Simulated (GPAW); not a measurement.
Input of a GPAW 26.7.0 run:

File run.py:

```python
from ase import Atoms
from ase.filters import FrechetCellFilter
from ase.io import write
from ase.optimize import BFGS
from ase.units import GPa
from gpaw import GPAW, PW, setup_paths

setup_paths.insert(0, '.')

atoms = Atoms(['Sn', 'Sn', 'Nb', 'Nb', 'Nb', 'Nb', 'Nb', 'Nb'],
              cell=[[5.2821, 0.0, 0.0],
                    [0.0, 5.2821, 0.0],
                    [0.0, 0.0, 5.2821]],
              scaled_positions=[[0.5, 0.5, 0.5],
                                [0.0, 0.0, 0.0],
                                [0.0, 0.5, 0.25],
                                [0.0, 0.5, 0.75],
                                [0.5, 0.25, 0.0],
                                [0.75, 0.0, 0.5],
                                [0.5, 0.75, 0.0],
                                [0.25, 0.0, 0.5]],
              pbc=True)

calc = GPAW(mode=PW(600),
            xc='PBEsol',
            kpts={'size': (4, 4, 4), 'gamma': True},
            occupations={'name': 'fermi-dirac', 'width': 0.05},
            nbands=88,
            convergence={'density': 1e-05, 'forces': 0.0001},
            maxiter=150,
            txt='gpaw.txt')
atoms.calc = calc
opt = BFGS(FrechetCellFilter(atoms, scalar_pressure=10 * GPa), trajectory='relax.traj', logfile='-')
done = opt.run(fmax=0.02, steps=60)
calc.write('gs.gpw')
write('result.traj', atoms)
print('Converged:', done)
print('Cell:', atoms.cell.cellpar().round(4))
print('Volume:', round(atoms.get_volume(), 4))
print(atoms.get_scaled_positions().round(5))
```

Potentials or basis: PAW data sets generated in the run's folder for this functional, pw.

Command:

```console
$ gpaw-setup -f PBEsol Nb Sn
$ OMP_NUM_THREADS=1 python run.py
```

Problem. Predict the space group after relaxing (to 0.05 Å).

Solution. Pm-3n (No. 223).

Problem. What does it give for the band gap on the k mesh?

Solution. None (metal or under the smearing width).

Problem. What does it give for the relaxed cell?

Solution. a = 5.158 Å, b = 5.158 Å, c = 5.158 Å, α = 90.00°, β = 90.00°, γ = 90.00°.

The path:
| step | energy change (eV) | largest force (eV/Å) | pressure (GPa) | volume (Å³) |
| --- | --- | --- | --- | --- |
| 1 | 0.0000 | 0.0000 | -3.37 | 147.37 |
| 2 | -0.0208 | 0.0000 | -2.02 | 146.17 |
| 3 | 0.2235 | 0.0001 | 10.99 | 136.60 |
| 4 | 0.1802 | 0.0000 | 9.94 | 137.26 |

Caveat: the real-space grid changes only in steps as the cell moves.

The PBEsol cell relaxation behind this (8 atoms in its input) took 5.5 min of wall time on one thread of Intel Xeon Platinum 8259CL (Skylake/Cascade Lake). The host was shared with other jobs.
